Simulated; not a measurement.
A plane-wave DFT run (scalar-relativistic PAW potentials unless the input names others): input and command.

```yaml
crystal:
  lattice:
    - [3.6026279033, 0.0, 0.0]
    - [-1.8013139517, 3.1199672847, 0.0]
    - [0.0, 0.0, 12.4340476454]
  atoms:
    - { symbol: Na, position: [0.0, 0.0, 0.0] }
    - { symbol: Na, position: [0.3333333333, 0.6666666667, 0.25] }
    - { symbol: Na, position: [0.0, 0.0, 0.5] }
    - { symbol: Na, position: [0.6666666667, 0.3333333333, 0.75] }
basis:
  ecutwfc: 420
kpoints:
  mp_grid: { grid: [18, 17, 7] }
hamiltonian:
  xc: pbe
scf:
  occupations: { method: gaussian, width: 0.1 }
  max_iter: 100
output:
  forces: true
  eigenvalues: true
  stress: true
```

```bash
dft run input.yaml --threads 1 --pin off --max-ram 2560MiB --backend cpu --events-out ev --progress --plain --runs-dir out
```

Abridged log:
```
Warning: crystal.symmetry: narrowed to the stabiliser of the k-point mesh — unitary ops 24 → 4; excluded 20 operations that carry a point of the 18×17×7 mesh (shift [0, 0, 0]) off the mesh (the run samples exactly the mesh kpoints.mp_grid names, as under crystal.symmetry.detect: false, and its converged state has the mesh's symmetry, not the crystal's; ε∞, the Born charges and the force constants of a linear response (`dielectric:` by the response, `phonons.method: dfpt`) are averaged over those of the crystal's operations that the state keeps within a tolerance, where `mesh_tensors`, `unavera ...
Basis set: ecut = 420 eV, 2681 PW (Γ), exchange–correlation on 50×50×180 points (8 copies of the dense FFT grid, shifted against one another)
Bands: 22, of which v1, the nominal top of the filled ones, is band 18 counted from 1 (17 counted from 0)
Symmetry: 4 space group operations
k-points: 616 of 2142
SCF iter   1: F=—  HF=-5945.647763 eV  |F-HF|=—  |Δ(HF+E_count)|=         —  Δρ=5.52e-4  dr2=2.42e-4  ethr=1.77e-3  ⟨swp⟩=4.6  Hψ=53922  notcnv=0
SCF iter   2: F=—  HF=-5945.646254 eV  |F-HF|=—  |Δ(HF+E_count)|=   1.51e-3  Δρ=2.17e-4  dr2=6.48e-5  ethr=6.72e-7  ⟨swp⟩=2.1  Hψ=29315  notcnv=0
SCF iter   3: F=—  HF=-5945.646327 eV  |F-HF|=—  |Δ(HF+E_count)|=   7.28e-5  Δρ=1.21e-4  dr2=3.15e-5  ethr=1.80e-7  ⟨swp⟩=2.1  Hψ=22049  notcnv=0
SCF iter   4: F=—  HF=-5945.646357 eV  |F-HF|=—  |Δ(HF+E_count)|=   3.02e-5  Δρ=5.15e-5  dr2=4.62e-6  ethr=8.75e-8  ⟨swp⟩=2.8  Hψ=22178  notcnv=0
SCF iter   5: F=—  HF=-5945.646358 eV  |F-HF|=—  |Δ(HF+E_count)|=   4.29e-7  Δρ=1.90e-5  dr2=2.32e-7  ethr=1.28e-8  ⟨swp⟩=2.0  Hψ=21947  notcnv=0
SCF iter   6: F=-5945.646357 eV  HF=-5945.646358 eV  |F-HF|=2.20e-8  |Δ(HF+E_count)|=   1.14e-7  Δρ=6.10e-6  dr2=2.50e-8  ethr=2.78e-10  ⟨swp⟩=5.0  Hψ=46387  notcnv=0
SCF 1 converged in 6 iterations: F = -5945.646357 eV  dr2 = 2.50e-8
SCF converged after 6 iterations
Free energy (F): -5945.646357 eV
Harris-Foulkes:  -5945.646358 eV  (|F-HF|=2.20e-8)
Internal energy: -5945.636886 eV  (E = F + TS)
E sigma→0 (E₀):  -5945.641622 eV
Entropy (-TS):   -0.009472 eV (-2.368 meV/atom)
Fermi energy:    2.009302 eV
--- Forces (eV/Å), atoms counted from 1 ---
  atom   1  Na     0.00000000     0.00000000     0.00000000
  atom   2  Na     0.00001523     0.00000032     0.00000000
  atom   3  Na     0.00000000     0.00000000     0.00000000
  atom   4  Na    -0.00001523    -0.00000032     0.00000000
--- Stress (GPa, compression-positive) ---
        0.793044       0.010083       0.000000
        0.010083       0.797083       0.000000
        0.000000       0.000000      -0.038468
  P = ⅓ Tr σ = 0.5172 GPa (5.172 kbar)
```

One setting here is unusual or wrong in general: a mesh that breaks the symmetry (kpoints.mp_grid.grid: [18, 18, 6] → [18, 17, 7]). For this cell it did little harm to the result: the run converged in 6 SCF iterations with an energy at zero smearing 0.66 meV/atom above the reference's, pressure 0.52 GPa, largest force 0.000 eV/Å, no gap on the mesh. The program drops the symmetry operations that the mesh breaks, which leaves more k-points to solve, 616 here. A reference run on usual settings, whose relaxation ended at this geometry, converged, and the end of its own relaxation has pressure 0.51 GPa, largest force 0.000 eV/Å, no gap on the mesh (its cell was held, or driven to that pressure on purpose).

It took 61 s on 1 thread of Intel(R) Xeon(R) Platinum 8375C CPU @ 2.90GHz (Ice Lake) (shared host), peak memory 1.4 GiB.